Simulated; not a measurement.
# SnSeS: an axial (c/a) deformation path

Aim: for SnSeS, follow an axial (c/a) deformation at fixed volume.

Method: DFT LDA, scalar-relativistic, plane waves, PAW.

**1. The starting structure**

Symmetry: P3m1, No. 156, trigonal system. Conventional cell: a = 3.760 Å, b = 3.760 Å, c = 6.364 Å, α = 90.00°, β = 90.00°, γ = 120.00°. Sn (site symmetry 3m) has 3 S at 2.61 Å and 3 Se at 2.69 Å as nearest neighbours. Around Se (site symmetry 3m) lie 3 Sn at 2.69 Å. S (site symmetry 3m) is surrounded by 3 Sn at 2.61 Å.

Coordinates:

```xyz
3
Lattice="3.7602 0.0000 0.0000 -1.8801 3.2564 0.0000 0.0000 0.0000 6.3640" Properties=species:S:1:pos:R:3 pbc="T T T"
Sn    0.0000    2.1710    0.0487
Se    0.0000    0.0000    4.8221
S     1.8801    1.0855    1.4933
```

It goes back to a database entry, which need not be the stable form.

No relaxation comes first: the listed cell is the starting point.

**2. The reference: the undisturbed cell on the scan's mesh**

The input, input.yaml:

```yaml
crystal:
  lattice:
    - [3.76020271, 0.0, 0.0]
    - [-1.880101355, 3.2564310702, 0.0]
    - [0.0, 0.0, 6.36402501]
  atoms:
    - { symbol: Sn, position: [0.3333333333, 0.6666666667, 0.00764606] }
    - { symbol: Se, position: [0.0, 0.0, 0.7577104] }
    - { symbol: S, position: [0.6666666667, 0.3333333333, 0.23464454] }
basis:
  ecutwfc: 420
kpoints:
  mp_grid: { grid: [9, 9, 6] }
hamiltonian:
  xc: lda
scf:
  occupations: { method: gaussian, width: 0.05 }
output:
  forces: true
  stress: true
  eigenvalues: true
```

**3. Next: an axial (c/a) deformation path**

At fixed volume and fractional coordinates, lengths along (0.000, 0.000, 1.000) are scaled against those across it; ρ is that ratio over its starting value.

**4. At ρ = 0.850**

input.yaml: that of step 2 with these lines changed.

```diff
@@ -2,5 +2,5 @@
   lattice:
-    - [3.76020271, 0.0, 0.0]
-    - [-1.880101355, 3.2564310702, 0.0]
-    - [0.0, 0.0, 6.36402501]
+    - [3.9695226361, 0.0, 0.0]
+    - [-1.9847613181, 3.4377074438, 0.0]
+    - [0.0, 0.0, 5.7105485502]
   atoms:
```

**5. ρ = 1.200**

input.yaml: that of step 4 with these lines changed.

```diff
@@ -2,5 +2,5 @@
   lattice:
-    - [3.9695226361, 0.0, 0.0]
-    - [-1.9847613181, 3.4377074438, 0.0]
-    - [0.0, 0.0, 5.7105485502]
+    - [3.538486226, 0.0, 0.0]
+    - [-1.769243113, 3.0644189626, 0.0]
+    - [0.0, 0.0, 7.1865321877]
   atoms:
```

**6. ρ = 0.920**

input.yaml: that of step 5 with these lines changed.

```diff
@@ -2,5 +2,5 @@
   lattice:
-    - [3.538486226, 0.0, 0.0]
-    - [-1.769243113, 3.0644189626, 0.0]
-    - [0.0, 0.0, 7.1865321877]
+    - [3.8661792205, 0.0, 0.0]
+    - [-1.9330896102, 3.3482094205, 0.0]
+    - [0.0, 0.0, 6.0199159721]
   atoms:
```

**7. Point ρ = 1.100**

input.yaml: that of step 6 with these lines changed.

```diff
@@ -2,5 +2,5 @@
   lattice:
-    - [3.8661792205, 0.0, 0.0]
-    - [-1.9330896102, 3.3482094205, 0.0]
-    - [0.0, 0.0, 6.0199159721]
+    - [3.6426185622, 0.0, 0.0]
+    - [-1.8213092811, 3.1546002112, 0.0]
+    - [0.0, 0.0, 6.7815192855]
   atoms:
```

(Steps that only read results are left out.)

Q: Predict the outcome of this session. Wanted: highest point.

**Answer**, as computed:

| quantity | value |
| --- | --- |
| highest point | 119.1 meV/atom at ρ = 1.200 |

**Reading.** No sampled point lies below the undisturbed cell. No sampled point inside the path is a dip, apart from those named. The gap on the mesh, 0.82 eV at the start, reads zero at ρ = 1.200. Layers here are held mostly by dispersion, which this level lacks, so their spacing and the stiffness across them are unreliable.

Timing: 5 of the runs behind this (LDA single point; inputs of 3 atoms) took 8.5 to 9.7 s of wall time each (median 9.1 s), on one thread (processor not recorded). The program was a development build.
